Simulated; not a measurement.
Runs of the program on GaP. Symmetry: P6_3mc, No. 186, hexagonal system. The conventional cell has a = 3.842 Å, b = 3.842 Å, c = 6.333 Å, α = 90.00°, β = 90.00°, γ = 120.00°. Around Ga (site symmetry 3m) lie 4 P at 2.36 to 2.37 Å. P (site symmetry 3m) is surrounded by 4 Ga at 2.36 to 2.37 Å. Measurements of this composition are mostly on another form, of space group No. 216.

```tsv
potentials or basis	cutoff (eV)	basis error allowed	gap on the mesh (eV)	pressure (GPa)
all-electron LAPW, non-relativistic	255	0.002 eV/atom	1.48	(a)
all-electron LAPW, inner shells corrected to Dirac's equation	255	0.002 eV/atom	1.27	-0.6
all-electron LAPW, scalar-relativistic	255	0.002 eV/atom	1.27	-0.6
all-electron PAW datasets made for the crystal	240	-	1.27	-0.6
```

Alike in all rows: task band structure; level PBEsol; no spin polarisation; cell as given; k mesh 8 × 8 × 4; smearing fermi-dirac 0.05 eV.

Fill in the values left out.

(a) 0.2.

Caveats: relativity is left out, which matters for the heavier elements (some runs).

A k mesh can miss the band edges, and the runs leave out spin-orbit coupling on Ga.

The runs don't all hold the same shells in valence.

Time and hardware: 4 timed runs behind this (PBEsol band structure; inputs of 4 atoms) took 39 to 53 s of wall time each, on 2 threads of Intel Xeon at 2.5 GHz (Skylake/Cascade Lake). The hosts were shared, so the times are rough. The program was a development build.
